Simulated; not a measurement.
MoS2:

```
Mo S
1.0
     1.58000    0.91221    6.15000
    -1.58000    0.91221    6.15000
     0.00000   -1.82443    6.15000
Mo S
1 2
Cartesian
  0.0000 0.0000 0.0000
  0.0000 0.0000 7.6936
  0.0000 0.0000 4.6125
```

Measurements of this composition are mostly on another form, of space group No. 194.

Base run:

```yaml
Program: an electronic-structure code
Functional: PBEsol
Potentials_or_basis: all-electron LAPW, scalar-relativistic
Cutoff: 246 eV (chosen from the basis error)
Basis_error_allowed: 0.002 eV/atom
k_mesh: 10 × 10 × 10
Occupations: fermi-dirac, width 0.05 eV
Spin: no spin polarisation
```

Its results: band gap on the k mesh 0.91 eV, indirect (least direct gap 1.96 eV); pressure 0.4 GPa; largest force 0.260 eV/Å.

Problem. After a change of settings the same cell gave: band gap on the k mesh 1.06 eV, indirect (least direct gap 2.07 eV); pressure 4.2 GPa; largest force 0.363 eV/Å. Which change was it?
A. functional from PBEsol to LDA
B. k mesh from 10 × 10 × 10 to 6 × 6 × 6; occupations from fermi-dirac, width 0.05 eV to fermi-dirac, width 0.03 eV
C. functional from PBEsol to r2SCAN

Solution. C.

r2SCAN gives the wider gap, since meta-GGAs in the generalised Kohn-Sham scheme recover part of the derivative discontinuity.

The runs don't all hold the same shells in valence.

Runs at the PBE level aren't shown here.

Run times: 5 timed runs behind this (inputs of 3 atoms) took 11 s to 3.5 min of wall time each (median 51 s), on 2 threads of Arm Neoverse V2. Of these: PBEsol single point, 11 s; LDA band structure, 50 s; PBEsol band structure, 51 s; r2SCAN band structure, 55 s. This isn't a like-for-like benchmark. The hosts were shared with other jobs. The program was a development build.
